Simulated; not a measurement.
## Competing spin states in FeSb

```
CELL_PARAMETERS angstrom
4.06000 0.00000 0.00000
-2.03000 3.51606 0.00000
0.00000 0.00000 5.13000
ATOMIC_POSITIONS crystal
Fe 0.00000 0.00000 0.00000
Fe 0.00000 0.00000 0.50000
Sb 0.33333 0.66667 0.25000
Sb 0.66667 0.33333 0.75000
```

All energies were calculated with an electronic-structure code (r2SCAN; 500 eV; 10×10×7 Γ-centred mesh; fermi-dirac occupations of width 0.050 eV). The atoms are fixed and numbered as listed; spin is collinear, without spin-orbit coupling.

Different starts of the self-consistent cycle ended in different solutions. Their moments in μB:

```tsv
state	Fe1	Fe2	other atoms together	size of the net moment a cell
A	2.38	-2.38	0.00	0.00
B	0.00	0.00	0.00	0.00
C	2.47	2.48	-0.18	4.64
```

Site moments are taken in small spheres that don't touch (radius about 0.4 of the atom's shortest bond), so those of the magnetic atoms read low, and they needn't add up to the net moment. State B was run without spin polarisation.

Q: Which state has the lowest energy at zero smearing, and how far up are the others?

A: State C (parallel moments) is lowest; A (antiparallel, compensated) lies 85 meV above it, B (without moments) lies 294 meV above it, all counted an atom of the cell.

Q: Which states have a gap on the mesh, and what pressure does each exert on this cell?

A: A: no gap, 3.7 GPa; B: no gap, -10.3 GPa; C: no gap, 2.6 GPa (positive in compression). Moments take up room: without them the pressure is lower, so that state wants a smaller cell.

Q: What does magnetism gain here?

A: 294 meV an atom of the cell, or 588 meV for each Fe atom, against state B, which has none. In a metal like this the level decides whether moments form at all, so this is no ordering energy.

The cell is that of a Crystallography Open Database entry, unchanged. Note on the entry: the entry's cell lengths or inner coordinates differ somewhat from later room-temperature determinations.

Caveats: only orders that fit this cell and collinear spins were tried, so the true order may need a larger cell or canted moments; atoms and cell are not relaxed, and each state would relax in its own way; r2SCAN overestimates the moments and magnetic energies of itinerant metals, and can make a paramagnetic metal magnetic; the k mesh is coarse, so differences of a few meV are uncertain where a state is a metal; one start a pattern, so a lower state of the same pattern may exist.
